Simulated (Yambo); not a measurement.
# GaP (P6_3mc) in Yambo: notebook

One crystal, GaP, is run at these levels: PBE; tasks: optical spectrum.

Everything below comes from runs of Yambo 5.3.0. Logs are shortened: lines on timing, memory, paths and dates and some standing lists are left out, and cuts for length are marked.

### Step 1. Starting point

It takes space group P6_3mc (No. 186, hexagonal). The conventional cell has a = 3.842 Å, b = 3.842 Å, c = 6.333 Å, α = 90.00°, β = 90.00°, γ = 120.00°. Ga (site symmetry 3m) has 4 P at 2.36 to 2.37 Å as nearest neighbours. Around P (site symmetry 3m) lie 4 Ga at 2.36 to 2.37 Å.

Measurements of this composition are mostly on another form, of space group No. 216.

### Step 2. Optical spectrum, PBE

optics0.in

```
optics
chi
Chimod= "IP"
% BndsRnXd
 1 | 33 |
%
% LongDrXd
 1 | 0 | 0 |
%
% QpntsRXd
 1 | 1 |
%
% EnRngeXd
 0 | 10 | eV
%
% DmRngeXd
 0.2 | 0.2 | eV
%
ETStpsXd= 300
```

scf.in

```
&CONTROL
  calculation = 'scf'
  prefix = 'pwscf'
  outdir = './tmp'
  pseudo_dir = './pseudo'
/
&SYSTEM
  ibrav = 0
  nat = 4
  ntyp = 2
  ecutwfc = 80
  nbnd = 26
  occupations = 'smearing'
  smearing = 'fd'
  degauss = 0.00367493
  force_symmorphic = .true.
/
&ELECTRONS
  conv_thr = 8d-10
  electron_maxstep = 120
  mixing_beta = 0.5
/
ATOMIC_SPECIES
Ga    69.7230 Ga.upf
P     30.9738 P.upf
CELL_PARAMETERS bohr
   7.2597965397    0.0000000000    0.0000000000
  -3.6298982698    6.2871682298    0.0000000000
   0.0000000000    0.0000000000   11.9675084254
ATOMIC_POSITIONS bohr
Ga    -0.0000000004    4.1914454867    0.0006521095
Ga     3.6298982702    2.0957227430    5.9844063222
P     -0.0000000004    4.1914454867    4.4751960416
P      3.6298982702    2.0957227430   10.4589502542
K_POINTS automatic
12 12 6 0 0 0
```

nscf.in

```
&CONTROL
  calculation = 'nscf'
  prefix = 'pwscf'
  outdir = './tmp'
  pseudo_dir = './pseudo'
/
&SYSTEM
  ibrav = 0
  nat = 4
  ntyp = 2
  ecutwfc = 80
  nbnd = 38
  occupations = 'fixed'
  force_symmorphic = .true.
/
&ELECTRONS
  conv_thr = 1d-08
  diago_full_acc = .true.
  diago_thr_init = 1d-06
/
ATOMIC_SPECIES
Ga    69.7230 Ga.upf
P     30.9738 P.upf
CELL_PARAMETERS bohr
   7.2597965397    0.0000000000    0.0000000000
  -3.6298982698    6.2871682298    0.0000000000
   0.0000000000    0.0000000000   11.9675084254
ATOMIC_POSITIONS bohr
Ga    -0.0000000004    4.1914454867    0.0006521095
Ga     3.6298982702    2.0957227430    5.9844063222
P     -0.0000000004    4.1914454867    4.4751960416
P      3.6298982702    2.0957227430   10.4589502542
K_POINTS automatic
9 9 6 0 0 0
```

Potentials or basis: PseudoDojo 0.4.1 SR PBE standard.

The run is started by

```bash
$ OMP_NUM_THREADS=1 pw.x -in scf.in > scf.out
$ OMP_NUM_THREADS=1 pw.x -in nscf.in > nscf.out
$ cd tmp/pwscf.save; p2y; mv SAVE ../..; cd ../..
$ OMP_NUM_THREADS=1 yambo
$ OMP_NUM_THREADS=1 yambo -F optics0.in -J optics0 -C optics0_out
```

Yambo's report:

```text
[... sections 02.01 to 02.04 as in the set-up run ...]

  [02.05] Energies & Occupations
  ==============================

  [X] === General ===
  [X] Electronic Temperature                        :  0.000000  0.000000 [eV K]
  [X] Bosonic    Temperature                        :  0.000000  0.000000 [eV K]
  [X] Finite Temperature mode                       : no
  [X] El. density                                   :  0.44475E+24 [cm-3]
  [X] Fermi Level                                   :  7.713852 [eV]

  [X] === Gaps and Widths ===
  [X] Conduction Band Min                           :  1.365635 [eV]
  [X] Valence Band Max                              :  0.000000 [eV]
  [X] Filled Bands                                  :  18
  [X] Empty Bands                                   :   19   38
  [X] Direct Gap                                    :  1.365635 [eV]
  [X] Direct Gap localized at k                     :  1
  [X] Indirect Gap                                  :  1.365635 [eV]
  [X] Indirect Gap between kpts                     :  1  1
  [X] Last valence band width                       :  2.873403 [eV]
  [X] 1st conduction band width                     :  1.901832 [eV]

 [03] Transferred momenta grid and indexing
 ==========================================

 IBZ Q-points                                      :   62
 BZ  Q-points                                      :   486

 K/Q-points units:
 rlu = crystal or reduced units; cc = cartesian coordinates; iku = interal k-units

 Q [ 1]         [rlu]:  0.000000  0.000000  0.000000
 Q [ 2]         [rlu]:  0.000000  0.000000  0.166667
 Q [ 3]         [rlu]:  0.000000  0.000000  0.333333
 Q [ 4]         [rlu]:  0.000000  0.000000 -0.500000
 Q [ 5]         [rlu]: -0.99254E-17  0.11111       0.0000
 Q [ 6]         [rlu]: -0.99254E-17  0.11111      0.16667
 Q [ 7]         [rlu]: -0.99254E-17  0.11111      0.33333
 Q [ 8]         [rlu]: -0.99254E-17  0.11111     -0.50000
 Q [ 9]         [rlu]: -0.19851E-16  0.22222       0.0000
 Q [10]         [rlu]: -0.19851E-16  0.22222      0.16667
 Q [11]         [rlu]: -0.19851E-16  0.22222      0.33333
 Q [12]         [rlu]: -0.19851E-16  0.22222     -0.50000
 Q [13]         [rlu]: -0.29776E-16  0.33333       0.0000
 Q [14]         [rlu]: -0.29776E-16  0.33333      0.16667
 Q [15]         [rlu]: -0.29776E-16  0.33333      0.33333
[... 33 lines left out ...]
 Q [49]         [rlu]:  0.99254E-17 -0.11111      0.16667
 Q [50]         [rlu]:  0.99254E-17 -0.11111      0.33333

 Remaining 12 points informations can be written running with -fatlog

 [WARNING] [Xd] User bands 1-33 break level degeneracy

 [04] Dipoles
 ============

  [04.01] Setup: observables and procedures
  =========================================

  [WARNING] [x,Vnl] slows the Dipoles computation. To neglect it rename the ns.kb_pp file
  [WF-Oscillators/G space/Transverse up loader] Normalization (few states)  min/max  :  0.37870E-17   1.0000

  [WR./optics0//ndb.dipoles]------------------------------------------------------
   Brillouin Zone Q/K grids (IBZ/BZ)                :    62   486    62   486
   RL vectors                                       :   7933 [WF]
   Fragmentation                                    : yes
   Electronic Temperature                           :  0.000000 [K]
   Bosonic    Temperature                           :  0.000000 [K]
   DIP band range                                   :    1   33
   DIP band range limits                            :  18  19
   DIP e/h energy range                             : -1.000000 -1.000000 [eV]
   RL vectors in the sum                            :   7933
   [r,Vnl] included                                 : yes
   Bands ordered                                    : yes
   Direct v evaluation                              : no
   Approach used                                    : G-space v
   Dipoles computed                                 : R V P [G-space]
   Wavefunctions                                    : Perdew, Burke & Ernzerhof(X)+Perdew, Burke & Ernzerhof(C)

  [WARNING] [r,Vnl^pseudo] included in position and velocity dipoles.

  [WARNING] In case H contains other non local terms, these are neglected

 [05] Optics
 ===========

 [X-CG] R(p) Tot o/o(of R):    8702  131220     100
```

Run time: 7 min. Hardware: 1 thread of Arm Neoverse V2, shared host; peak memory 0.29 GiB.

Results:

```yaml
Band_gap_on_the_k_mesh_mean-field_level: 1.37 eV, direct
Electronic_dielectric_constant_along_the_field: 10.75
```

Dielectric function (along the field direction of the input):
| energy (eV) | real part | imaginary part |
| --- | --- | --- |
| 0.27 | 10.79 | 0.46 |
| 0.50 | 10.90 | 0.48 |
| 0.74 | 11.08 | 0.52 |
| 1.00 | 11.40 | 0.58 |
| 1.24 | 11.79 | 0.68 |
| 1.51 | 12.43 | 0.91 |
| 1.74 | 13.04 | 1.44 |
| 2.01 | 13.54 | 1.65 |
| 2.24 | 14.93 | 2.17 |
| 2.51 | 16.58 | 4.56 |
| 2.74 | 15.24 | 6.41 |
| 3.01 | 16.02 | 6.63 |
| 3.24 | 17.80 | 7.82 |
| 3.51 | 21.19 | 14.66 |
| 3.75 | 14.54 | 22.00 |
| 3.98 | 7.34 | 21.94 |
| 4.25 | 2.53 | 18.59 |
| 4.48 | 1.82 | 14.47 |
| 4.75 | 3.59 | 15.24 |
| 4.98 | 1.49 | 16.64 |
| 5.25 | -1.12 | 15.76 |
| 5.48 | -2.98 | 15.29 |
| 5.75 | -5.24 | 13.43 |
| 5.99 | -6.61 | 10.99 |
| 6.25 | -6.26 | 9.04 |
| 6.49 | -6.90 | 7.23 |
| 6.76 | -5.99 | 5.26 |
| 6.99 | -5.01 | 4.46 |
| 7.22 | -4.22 | 3.82 |
| 7.49 | -3.54 | 3.83 |
| 7.73 | -3.37 | 3.78 |
| 7.99 | -3.28 | 3.47 |
| 8.23 | -3.10 | 3.40 |
| 8.49 | -3.31 | 3.11 |
| 8.73 | -3.35 | 2.58 |
| 9.00 | -2.93 | 2.13 |
| 9.23 | -2.75 | 1.91 |
| 9.50 | -2.45 | 1.69 |
| 9.73 | -2.23 | 1.57 |
| 10.00 | -2.10 | 1.49 |

Caveat: spectra need much finer meshes, so this one isn't converged; independent-particle spectra lack excitons; an odd mesh through Γ misses points on the zone boundary, where band edges often lie.

### Step 3. Optical spectrum, PBE

optics1.in

```
optics
chi
Chimod= "HARTREE"
% BndsRnXd
 1 | 33 |
%
NGsBlkXd= 1 Ry
% LongDrXd
 1 | 0 | 0 |
%
% QpntsRXd
 1 | 1 |
%
% EnRngeXd
 0 | 20 | eV
%
% DmRngeXd
 0.05 | 0.05 | eV
%
ETStpsXd= 300
```

scf.in is that of step 2.

nscf.in is that of step 2.

Potentials or basis: PseudoDojo 0.4.1 SR PBE standard.

The run is started by

```bash
$ OMP_NUM_THREADS=1 pw.x -in scf.in > scf.out
$ OMP_NUM_THREADS=1 pw.x -in nscf.in > nscf.out
$ cd tmp/pwscf.save; p2y; mv SAVE ../..; cd ../..
$ OMP_NUM_THREADS=1 yambo
$ OMP_NUM_THREADS=1 yambo -F optics1.in -J optics1 -C optics1_out
```

Yambo's report:

```text
[... sections 02.01 to 02.04 as in the set-up run ...]

  [02.05] Energies & Occupations
  ==============================

  [X] === General ===
  [X] Electronic Temperature                        :  0.000000  0.000000 [eV K]
  [X] Bosonic    Temperature                        :  0.000000  0.000000 [eV K]
  [X] Finite Temperature mode                       : no
  [X] El. density                                   :  0.44475E+24 [cm-3]
  [X] Fermi Level                                   :  7.713852 [eV]

  [X] === Gaps and Widths ===
  [X] Conduction Band Min                           :  1.365635 [eV]
  [X] Valence Band Max                              :  0.000000 [eV]
  [X] Filled Bands                                  :  18
  [X] Empty Bands                                   :   19   38
  [X] Direct Gap                                    :  1.365635 [eV]
  [X] Direct Gap localized at k                     :  1
  [X] Indirect Gap                                  :  1.365635 [eV]
  [X] Indirect Gap between kpts                     :  1  1
  [X] Last valence band width                       :  2.873403 [eV]
  [X] 1st conduction band width                     :  1.901832 [eV]

[... 65 lines left out ...]
 ============

  [04.01] Setup: observables and procedures
  =========================================

  [WARNING] [x,Vnl] slows the Dipoles computation. To neglect it rename the ns.kb_pp file
  [WF-Oscillators/G space/Transverse up loader] Normalization (few states)  min/max  :  0.37870E-17   1.0000

  [WR./optics1//ndb.dipoles]------------------------------------------------------
   Brillouin Zone Q/K grids (IBZ/BZ)                :    62   486    62   486
   RL vectors                                       :   7933 [WF]
   Fragmentation                                    : yes
   Electronic Temperature                           :  0.000000 [K]
   Bosonic    Temperature                           :  0.000000 [K]
   DIP band range                                   :    1   33
   DIP band range limits                            :  18  19
   DIP e/h energy range                             : -1.000000 -1.000000 [eV]
   RL vectors in the sum                            :   7933
   [r,Vnl] included                                 : yes
   Bands ordered                                    : yes
   Direct v evaluation                              : no
   Approach used                                    : G-space v
   Dipoles computed                                 : R V P [G-space]
   Wavefunctions                                    : Perdew, Burke & Ernzerhof(X)+Perdew, Burke & Ernzerhof(C)

  [WARNING] [r,Vnl^pseudo] included in position and velocity dipoles.

  [WARNING] In case H contains other non local terms, these are neglected

 [05] Optics
 ===========

 [X-CG] R(p) Tot o/o(of R):    8702  131220     100
```

Wall time 7.1 min (1 thread of Arm Neoverse V2, shared host); peak memory 0.8 GiB.

What came out:

| Property | Result |
| --- | --- |
| Band gap on the k mesh, mean-field level | 1.37 eV, direct |
| Electronic dielectric constant along the field | 10.21 |
| Electronic dielectric constant along the field, independent particles | 10.78 |

Dielectric function (along the field direction of the input):
| energy (eV) | real part | imaginary part |
| --- | --- | --- |
| 0.27 | 10.25 | 0.11 |
| 0.94 | 10.76 | 0.13 |
| 1.61 | 12.41 | 0.32 |
| 2.27 | 15.17 | 1.05 |
| 2.94 | 15.31 | 5.37 |
| 3.61 | 24.76 | 29.75 |
| 4.35 | -6.10 | 19.40 |
| 5.02 | 0.64 | 15.55 |
| 5.69 | -3.60 | 11.49 |
| 6.35 | -5.71 | 11.73 |
| 7.02 | -4.27 | 4.54 |
| 7.69 | -2.40 | 3.35 |
| 8.43 | -2.75 | 3.42 |
| 9.10 | -2.31 | 2.20 |
| 9.77 | -1.91 | 1.32 |
| 10.43 | -1.67 | 1.22 |
| 11.10 | -1.32 | 1.13 |
| 11.77 | -1.11 | 0.75 |
| 12.51 | -0.82 | 0.46 |
| 13.18 | -0.52 | 0.37 |
| 13.85 | -0.43 | 0.47 |
| 14.52 | -0.28 | 0.34 |
| 15.18 | -0.19 | 0.35 |
| 15.85 | 0.00 | 0.19 |
| 16.59 | 0.25 | 0.27 |
| 17.26 | 0.23 | 0.27 |
| 17.93 | 0.25 | 0.34 |
| 18.60 | 0.33 | 0.38 |
| 19.26 | 0.33 | 0.35 |
| 20.00 | 0.22 | 0.30 |

Caveat: spectra need much finer meshes, so this one isn't converged; these spectra lack excitons; an odd mesh through Γ misses points on the zone boundary, where band edges often lie.

### Step 4. Optical spectrum, PBE

optics2.in

```
optics
chi
tddft
Chimod= "ALDA"
% BndsRnXd
 1 | 33 |
%
NGsBlkXd= 1 Ry
% LongDrXd
 1 | 0 | 0 |
%
% QpntsRXd
 1 | 1 |
%
% EnRngeXd
 0 | 30 | eV
%
% DmRngeXd
 0.2 | 0.2 | eV
%
ETStpsXd= 150
FxcGRLc= 1 Ry
VXCRLvcs= 1 Ry
```

scf.in is that of step 3.

nscf.in is that of step 3.

Potentials or basis: PseudoDojo 0.4.1 SR PBE standard.

The run is started by

```bash
$ OMP_NUM_THREADS=1 pw.x -in scf.in > scf.out
$ OMP_NUM_THREADS=1 pw.x -in nscf.in > nscf.out
$ cd tmp/pwscf.save; p2y; mv SAVE ../..; cd ../..
$ OMP_NUM_THREADS=1 yambo
$ OMP_NUM_THREADS=1 yambo -F optics2.in -J optics2 -C optics2_out
```

Yambo's report:

```text
[... sections 02.01 to 02.04 as in the set-up run ...]

  [02.05] Energies & Occupations
  ==============================

  [X] === General ===
  [X] Electronic Temperature                        :  0.000000  0.000000 [eV K]
  [X] Bosonic    Temperature                        :  0.000000  0.000000 [eV K]
  [X] Finite Temperature mode                       : no
  [X] El. density                                   :  0.44475E+24 [cm-3]
  [X] Fermi Level                                   :  7.713852 [eV]

  [X] === Gaps and Widths ===
  [X] Conduction Band Min                           :  1.365635 [eV]
  [X] Valence Band Max                              :  0.000000 [eV]
  [X] Filled Bands                                  :  18
  [X] Empty Bands                                   :   19   38
  [X] Direct Gap                                    :  1.365635 [eV]
  [X] Direct Gap localized at k                     :  1
  [X] Indirect Gap                                  :  1.365635 [eV]
  [X] Indirect Gap between kpts                     :  1  1
  [X] Last valence band width                       :  2.873403 [eV]
  [X] 1st conduction band width                     :  1.901832 [eV]

[... 71 lines left out ...]
  [WF-Oscillators/G space/Transverse up loader] Normalization (few states)  min/max  :  0.37870E-17   1.0000

  [WR./optics2//ndb.dipoles]------------------------------------------------------
   Brillouin Zone Q/K grids (IBZ/BZ)                :    62   486    62   486
   RL vectors                                       :   7933 [WF]
   Fragmentation                                    : yes
   Electronic Temperature                           :  0.000000 [K]
   Bosonic    Temperature                           :  0.000000 [K]
   DIP band range                                   :    1   33
   DIP band range limits                            :  18  19
   DIP e/h energy range                             : -1.000000 -1.000000 [eV]
   RL vectors in the sum                            :   7933
   [r,Vnl] included                                 : yes
   Bands ordered                                    : yes
   Direct v evaluation                              : no
   Approach used                                    : G-space v
   Dipoles computed                                 : R V P [G-space]
   Wavefunctions                                    : Perdew, Burke & Ernzerhof(X)+Perdew, Burke & Ernzerhof(C)

  [WARNING] [r,Vnl^pseudo] included in position and velocity dipoles.

  [WARNING] In case H contains other non local terms, these are neglected

 [05] Optics
 ===========

 [xc] Functional : Perdew, Burke & Ernzerhof(X)+Perdew, Burke & Ernzerhof(C)
 [xc] LIBXC used to calculate xc functional
  PP Number of Atomic Species                      :  2
  NLCC RL compoments                               :   52827
 [X-CG] R(p) Tot o/o(of R):    8702  131220     100
```

o-optics2.eel_q1_inv_alda_dyson:

```text
# Electron Energy Loss @ Q(1):   1.00000000      0.00000000      0.00000000    [q->0 direction]
#
# [ X ] Hartree size                              :  11
# [GEN] GF Energies                               : Perdew, Burke & Ernzerhof(X)+Perdew, Burke & Ernzerhof(C)
# [GEN] Green`s Function                          : T-ordered
#
# [GEN] Gauge                                     : Length
# [GEN] [r,Vnl] included                          : yes
#
#    E[1] [eV]          Im(eel)            Re(eel)            Im(eel_o)          Re(eel_o)
#
        0.000000           0.004034          -0.095900           0.003941          -0.092829
        0.201342           0.004053          -0.095686           0.003959          -0.092623
        0.402685           0.004113          -0.095038           0.004014          -0.092002
        0.604027           0.004218          -0.093945           0.004112          -0.090954
        0.805369           0.004379          -0.092385           0.004261          -0.089458
        1.006711           0.004617          -0.090317           0.004481          -0.087480
[... 142 lines left out ...]
        29.79866           0.079187          -1.705797           0.071341          -1.674874
        30.00000           0.068709          -1.671809           0.062522          -1.644494
#
```

o-optics2.eps_q1_inv_alda_dyson:

```text
# Absorption @ Q(1):   1.00000000      0.00000000      0.00000000    [q->0 direction]
#
# [ X ] Hartree size                              :  11
# [GEN] GF Energies                               : Perdew, Burke & Ernzerhof(X)+Perdew, Burke & Ernzerhof(C)
# [GEN] Green`s Function                          : T-ordered
#
# [GEN] Gauge                                     : Length
# [GEN] [r,Vnl] included                          : yes
#
#    E[1] [eV]          Im(eps)            Re(eps)            Im(eps_o)          Re(eps_o)
#
        0.000000           0.437849           10.40909           0.456501           10.75313
        0.201342           0.441922           10.43217           0.460624           10.77677
        0.402685           0.454529           10.50243           0.473376           10.84873
        0.604027           0.476962           10.62307           0.496030           10.97219
        0.805369           0.511871           10.80006           0.531190           11.15311
        1.006711           0.564480           11.04325           0.583970           11.40128
[... 142 lines left out ...]
        29.79866           0.027156           0.584976           0.025386           0.595979
        30.00000           0.024542           0.597146           0.023085           0.607212
#
```

Wall time 7.1 min (1 thread of Arm Neoverse V2, shared host); peak memory 0.8 GiB.

What came out:

```
Band gap on the k mesh, mean-field level                              : 1.37 eV, direct
Electronic dielectric constant along the field                        : 10.41
Electronic dielectric constant along the field, independent particles : 10.75
Peak of the energy-loss function                                      : 15.9 eV
```

Dielectric function (along the field direction of the input):
```tsv
energy (eV)	real part	imaginary part
0.40	10.50	0.45
1.41	11.80	0.79
2.42	15.72	3.43
3.42	19.58	10.87
4.43	0.65	14.38
5.44	-1.46	13.96
6.44	-6.14	7.83
7.45	-3.21	3.72
8.46	-2.89	3.37
9.46	-2.34	1.81
10.67	-1.66	1.22
11.68	-1.26	0.81
12.68	-0.77	0.57
13.69	-0.49	0.53
14.70	-0.27	0.37
15.70	-0.08	0.27
16.71	0.13	0.32
17.72	0.19	0.33
18.72	0.26	0.34
19.93	0.27	0.29
```

Energy-loss function:
| energy (eV) | loss |
| --- | --- |
| 0.0 | 0.004 |
| 1.2 | 0.005 |
| 2.6 | 0.022 |
| 3.8 | 0.037 |
| 5.2 | 0.071 |
| 6.4 | 0.079 |
| 7.9 | 0.168 |
| 9.1 | 0.184 |
| 10.5 | 0.281 |
| 11.7 | 0.361 |
| 13.1 | 0.770 |
| 14.3 | 1.272 |
| 15.7 | 3.453 |
| 16.9 | 2.544 |
| 18.3 | 1.917 |
| 19.5 | 1.796 |
| 20.9 | 1.386 |
| 22.1 | 0.861 |
| 23.6 | 0.664 |
| 24.8 | 0.529 |
| 26.2 | 0.529 |
| 27.4 | 0.422 |
| 28.8 | 0.294 |
| 30.0 | 0.069 |

Caveat: the LDA kernel is used on GGA states, which is inconsistent by a few percent; spectra need much finer meshes, so this one isn't converged; these spectra lack excitons; an odd mesh through Γ misses points on the zone boundary, where band edges often lie.

(Continued in part 2 of 3.)
